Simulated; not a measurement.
**Density of states of CaSn3**

```cif
data_structure
_symmetry_space_group_name_H-M 'Pm-3m'
_symmetry_Int_Tables_number 221
_cell_length_a 4.7417
_cell_length_b 4.7417
_cell_length_c 4.7417
_cell_angle_alpha 90.000
_cell_angle_beta 90.000
_cell_angle_gamma 90.000
_cell_volume 106.61
loop_
_atom_site_label
_atom_site_type_symbol
_atom_site_symmetry_multiplicity
_atom_site_Wyckoff_symbol
_atom_site_fract_x
_atom_site_fract_y
_atom_site_fract_z
_atom_site_occupancy
Ca1 Ca 1 a 0.00000 0.00000 0.00000 1
Sn1 Sn 3 c 0.00000 0.50000 0.50000 1
```

The runs use the primitive cell with vectors (4.742, 0.000, 0.000), (0.000, 4.742, 0.000), (0.000, 0.000, 4.742) Å, to which the k mesh refers.

It takes space group Pm-3m (No. 221, cubic). The conventional cell has a = 4.742 Å, b = 4.742 Å, c = 4.742 Å, α = 90.00°, β = 90.00°, γ = 90.00°. Around Ca (site symmetry m-3m) lie 12 Sn at 3.35 Å. Sn (site symmetry 4/mmm) is surrounded by 4 Ca at 3.35 Å and 8 Sn at 3.35 Å.

The cell is the one relaxed in the Materials Project (mp-11290), not relaxed further here; entries there can be hypothetical.

No spin–orbit coupling, which matters for the heavy atoms here.

Theory: DFT, PBEsol, all-electron LAPW, scalar-relativistic.

Settings: a Γ-centred 8×8×8 k mesh, Fermi–Dirac smearing of 0.05 eV, basis error target 0.5 meV/atom, no spin polarisation.

States per eV and cell, averaged over 0.6 eV, from -5.8 to 2.4 eV, with energies (bin centres) from the Fermi level; empty bins are left out. 

```csv
E (eV),total
-5.6,0.99
-5.0,0.62
-4.4,0.08
-3.8,0.91
-3.2,1.77
-2.6,2.35
-2.0,2.48
-1.4,2.40
-0.8,1.84
-0.2,1.57
0.4,2.08
1.0,2.16
1.6,2.40
2.2,2.38
```

Run time: the run behind this (4 atoms in its input) took 92 s on one thread of Arm Neoverse V1. Command: `dft run input.yaml --threads 1 --pin off --max-ram 4096MiB --backend cpu --events-out ev --progress --plain --runs-dir out`. The host was shared, so the time is rough. The program was a development build.
